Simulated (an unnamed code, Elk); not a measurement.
## Density of states of GaAs

Space group F-43m (No. 216). a = 5.654 Å, b = 5.654 Å, c = 5.654 Å, α = 90.00°, β = 90.00°, γ = 90.00°
```
atom  site  symmetry       x       y       z
  Ga    4a      -43m  0.0000  0.0000  0.0000
  As    4c      -43m  0.2500  0.2500  0.2500
```

The runs use the primitive cell with vectors (0.000, 2.827, 2.827), (2.827, 0.000, 2.827), (2.827, 2.827, 0.000) Å, to which the k mesh refers.

The cell is COD entry 9008845, as deposited and not checked against the literature; nothing was relaxed.

All numbers below come from DFT, PBE, all-electron APW+lo, Dirac cores, scalar-relativistic bands (Elk 11.2.3 with local patches).

The runs use a Γ-centred 9×9×9 k mesh, Fermi–Dirac smearing of 0.0544 eV, R·Kmax = 8 on the mean sphere radius, lmax = 10, no spin polarisation; the unnamed code's LAPW agrees with Elk's plain run of this crystal within 0.15 eV in the gap (where the two part, Elk's levels and gaps are left out).

States per eV and cell, averaged over 0.6 eV, from -5.6 to 3.4 eV, with energies (bin centres) from the valence-band top; empty bins are left out. The partial columns, the largest 5 alone, are parts inside the muffin-tin spheres by angular momentum, or the part between the spheres (interstitial), summed over atoms of an element.

```
E (eV)  total  interstitial  As p  Ga p  Ga s  As s
  -5.4   0.45          0.21  0.07  0.01  0.10  0.04
  -4.8   0.28          0.13  0.05  0.01  0.06  0.03
  -4.3   0.19          0.09  0.03  0.01  0.04  0.02
  -3.7   0.89          0.52  0.22  0.09  0.03  0.02
  -3.1   1.20          0.69  0.32  0.13  0.03  0.02
  -2.5   1.56          0.86  0.45  0.18  0.03  0.02
  -2.0   1.53          0.81  0.48  0.18  0.02  0.01
  -1.4   1.29          0.65  0.45  0.15  0.01  0.01
  -0.8   0.61          0.29  0.23  0.06  0.00  0.00
  -0.2   0.14          0.06  0.06  0.01  0.00  0.00
   0.9   0.01          0.00  0.00  0.00  0.00  0.00
   1.5   0.23          0.13  0.02  0.01  0.04  0.02
   2.1   1.22          0.69  0.14  0.08  0.17  0.09
   2.7   1.68          0.96  0.22  0.10  0.21  0.09
   3.3   0.83          0.49  0.11  0.07  0.08  0.04
```

Which of the resolved shells contributes most in the top eV of the valence band?

As p, with 38 % of all states there; Ga p follows with 10 %.

Wall times with 2 atoms in the input: unnamed code, 60 s on one thread of Arm Neoverse V1. Each time covers all that its run computed. The hosts were shared with other jobs. The unnamed code was a development build.
